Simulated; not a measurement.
YbS: levels along high-symmetry lines

```
Yb S
1.0
     0.00000    2.83190    2.83190
     2.83190    0.00000    2.83190
     2.83190    2.83190    0.00000
Yb S
1 1
Cartesian
  2.8319 2.8319 2.8319
  0.0000 0.0000 0.0000
```

Atoms are numbered in the order listed.

Structure from Materials Project entry mp-1820 (possibly hypothetical), not relaxed further.

Where the f shell is localised, expect the real compound to differ from this run without U.

Level of theory: DFT, PBE, all-electron LAPW, Dirac equation with spin-orbit coupling.

Settings: a Γ-centred 9×9×9 k mesh, Fermi–Dirac smearing of 0.02 eV, basis error target 0.25 meV/atom, no spin polarisation.

Points in fractions of the reciprocal vectors of this cell: Γ (0, 0, 0), X (0.5, 0, 0.5), U (0.625, 0.25, 0.625), K (0.375, 0.375, 0.75), L (0.5, 0.5, 0.5), W (0.5, 0.25, 0.75). The path joins them by straight lines in the order Γ–X–U–K–Γ–L–W–X; legs that retrace an earlier one aren't tabulated. Energies are in eV from the Fermi level.

Metal or insulator at this level of theory?

No gap opens: metallic or semimetallic.

Tabulate bands 44 to 51, counted from the lowest band of the run, along the path.


```json
{"k (1/Å)": "0.00", "point": "Γ", "band 44": "-0.04", "band 45": "-0.04", "band 46": "-0.04", "band 47": "0.08", "band 48": "0.08", "band 49": "0.82", "band 50": "0.82", "band 51": "1.34"}
{"k (1/Å)": "0.22", "point": "", "band 44": "-0.10", "band 45": "-0.09", "band 46": "-0.09", "band 47": "0.01", "band 48": "0.01", "band 49": "1.09", "band 50": "1.09", "band 51": "1.31"}
{"k (1/Å)": "0.44", "point": "", "band 44": "-0.16", "band 45": "-0.15", "band 46": "-0.15", "band 47": "-0.02", "band 48": "-0.02", "band 49": "0.47", "band 50": "0.47", "band 51": "1.91"}
{"k (1/Å)": "0.67", "point": "", "band 44": "-0.19", "band 45": "-0.18", "band 46": "-0.18", "band 47": "-0.03", "band 48": "-0.03", "band 49": "-0.02", "band 50": "-0.02", "band 51": "2.51"}
{"k (1/Å)": "0.89", "point": "", "band 44": "-0.20", "band 45": "-0.19", "band 46": "-0.19", "band 47": "-0.12", "band 48": "-0.12", "band 49": "-0.03", "band 50": "-0.03", "band 51": "2.72"}
{"k (1/Å)": "1.11", "point": "X", "band 44": "-0.20", "band 45": "-0.19", "band 46": "-0.19", "band 47": "-0.14", "band 48": "-0.14", "band 49": "-0.03", "band 50": "-0.03", "band 51": "2.50"}
{"k (1/Å)": "1.19", "point": "", "band 44": "-0.20", "band 45": "-0.19", "band 46": "-0.19", "band 47": "-0.13", "band 48": "-0.13", "band 49": "-0.02", "band 50": "-0.02", "band 51": "2.57"}
{"k (1/Å)": "1.27", "point": "", "band 44": "-0.20", "band 45": "-0.19", "band 46": "-0.19", "band 47": "-0.13", "band 48": "-0.13", "band 49": "0.02", "band 50": "0.02", "band 51": "2.80"}
{"k (1/Å)": "1.34", "point": "", "band 44": "-0.20", "band 45": "-0.19", "band 46": "-0.19", "band 47": "-0.13", "band 48": "-0.13", "band 49": "0.15", "band 50": "0.15", "band 51": "3.12"}
{"k (1/Å)": "1.42", "point": "", "band 44": "-0.20", "band 45": "-0.19", "band 46": "-0.19", "band 47": "-0.13", "band 48": "-0.13", "band 49": "0.45", "band 50": "0.45", "band 51": "3.48"}
{"k (1/Å)": "1.50", "point": "U", "band 44": "-0.20", "band 45": "-0.20", "band 46": "-0.20", "band 47": "-0.14", "band 48": "-0.14", "band 49": "0.87", "band 50": "0.87", "band 51": "3.76"}
{"k (1/Å)": "1.64", "point": "", "band 44": "-0.20", "band 45": "-0.19", "band 46": "-0.19", "band 47": "-0.14", "band 48": "-0.14", "band 49": "1.26", "band 50": "1.26", "band 51": "3.59"}
{"k (1/Å)": "1.77", "point": "", "band 44": "-0.21", "band 45": "-0.19", "band 46": "-0.19", "band 47": "-0.14", "band 48": "-0.14", "band 49": "1.92", "band 50": "1.92", "band 51": "2.75"}
{"k (1/Å)": "1.91", "point": "", "band 44": "-0.21", "band 45": "-0.19", "band 46": "-0.19", "band 47": "-0.14", "band 48": "-0.14", "band 49": "1.92", "band 50": "1.92", "band 51": "2.75"}
{"k (1/Å)": "2.05", "point": "", "band 44": "-0.20", "band 45": "-0.19", "band 46": "-0.19", "band 47": "-0.14", "band 48": "-0.14", "band 49": "1.26", "band 50": "1.26", "band 51": "3.59"}
{"k (1/Å)": "2.18", "point": "K", "band 44": "-0.20", "band 45": "-0.20", "band 46": "-0.20", "band 47": "-0.14", "band 48": "-0.14", "band 49": "0.87", "band 50": "0.87", "band 51": "3.76"}
{"k (1/Å)": "2.42", "point": "", "band 44": "-0.20", "band 45": "-0.19", "band 46": "-0.19", "band 47": "-0.15", "band 48": "-0.15", "band 49": "2.53", "band 50": "2.53", "band 51": "3.23"}
{"k (1/Å)": "2.65", "point": "", "band 44": "-0.20", "band 45": "-0.17", "band 46": "-0.17", "band 47": "-0.15", "band 48": "-0.15", "band 49": "2.34", "band 50": "2.34", "band 51": "2.88"}
{"k (1/Å)": "2.89", "point": "", "band 44": "-0.17", "band 45": "-0.14", "band 46": "-0.14", "band 47": "-0.11", "band 48": "-0.11", "band 49": "1.75", "band 50": "1.75", "band 51": "2.09"}
{"k (1/Å)": "3.12", "point": "", "band 44": "-0.10", "band 45": "-0.09", "band 46": "-0.09", "band 47": "-0.02", "band 48": "-0.02", "band 49": "1.39", "band 50": "1.39", "band 51": "1.45"}
{"k (1/Å)": "3.36", "point": "Γ", "band 44": "-0.04", "band 45": "-0.04", "band 46": "-0.04", "band 47": "0.08", "band 48": "0.08", "band 49": "0.82", "band 50": "0.82", "band 51": "1.34"}
{"k (1/Å)": "3.55", "point": "", "band 44": "-0.09", "band 45": "-0.08", "band 46": "-0.08", "band 47": "0.00", "band 48": "0.00", "band 49": "1.19", "band 50": "1.19", "band 51": "1.56"}
{"k (1/Å)": "3.74", "point": "", "band 44": "-0.14", "band 45": "-0.14", "band 46": "-0.14", "band 47": "-0.09", "band 48": "-0.09", "band 49": "1.39", "band 50": "1.39", "band 51": "2.12"}
{"k (1/Å)": "3.93", "point": "", "band 44": "-0.18", "band 45": "-0.17", "band 46": "-0.17", "band 47": "-0.14", "band 48": "-0.14", "band 49": "1.72", "band 50": "1.72", "band 51": "2.93"}
{"k (1/Å)": "4.13", "point": "", "band 44": "-0.20", "band 45": "-0.19", "band 46": "-0.19", "band 47": "-0.15", "band 48": "-0.15", "band 49": "2.24", "band 50": "2.24", "band 51": "3.89"}
{"k (1/Å)": "4.32", "point": "L", "band 44": "-0.21", "band 45": "-0.19", "band 46": "-0.19", "band 47": "-0.16", "band 48": "-0.16", "band 49": "2.66", "band 50": "2.66", "band 51": "3.97"}
{"k (1/Å)": "4.48", "point": "", "band 44": "-0.21", "band 45": "-0.19", "band 46": "-0.19", "band 47": "-0.16", "band 48": "-0.16", "band 49": "2.63", "band 50": "2.63", "band 51": "3.71"}
{"k (1/Å)": "4.63", "point": "", "band 44": "-0.21", "band 45": "-0.19", "band 46": "-0.19", "band 47": "-0.15", "band 48": "-0.15", "band 49": "2.52", "band 50": "2.52", "band 51": "3.11"}
{"k (1/Å)": "4.79", "point": "", "band 44": "-0.20", "band 45": "-0.20", "band 46": "-0.20", "band 47": "-0.15", "band 48": "-0.15", "band 49": "2.39", "band 50": "2.39", "band 51": "2.57"}
{"k (1/Å)": "4.95", "point": "", "band 44": "-0.21", "band 45": "-0.19", "band 46": "-0.19", "band 47": "-0.14", "band 48": "-0.14", "band 49": "2.26", "band 50": "2.26", "band 51": "2.32"}
{"k (1/Å)": "5.10", "point": "W", "band 44": "-0.21", "band 45": "-0.19", "band 46": "-0.19", "band 47": "-0.14", "band 48": "-0.14", "band 49": "2.22", "band 50": "2.22", "band 51": "2.29"}
{"k (1/Å)": "5.21", "point": "", "band 44": "-0.21", "band 45": "-0.19", "band 46": "-0.19", "band 47": "-0.14", "band 48": "-0.14", "band 49": "1.41", "band 50": "1.41", "band 51": "3.11"}
{"k (1/Å)": "5.32", "point": "", "band 44": "-0.20", "band 45": "-0.19", "band 46": "-0.19", "band 47": "-0.13", "band 48": "-0.13", "band 49": "0.67", "band 50": "0.67", "band 51": "3.06"}
{"k (1/Å)": "5.44", "point": "", "band 44": "-0.20", "band 45": "-0.19", "band 46": "-0.19", "band 47": "-0.13", "band 48": "-0.13", "band 49": "0.16", "band 50": "0.16", "band 51": "2.89"}
{"k (1/Å)": "5.55", "point": "", "band 44": "-0.20", "band 45": "-0.19", "band 46": "-0.19", "band 47": "-0.13", "band 48": "-0.13", "band 49": "-0.01", "band 50": "-0.01", "band 51": "2.64"}
{"k (1/Å)": "5.66", "point": "X", "band 44": "-0.20", "band 45": "-0.19", "band 46": "-0.19", "band 47": "-0.14", "band 48": "-0.14", "band 49": "-0.03", "band 50": "-0.03", "band 51": "2.50"}
```

The run behind this (2 atoms in its input) took 4.7 min of wall time on one thread (processor not recorded). The program was a development build.
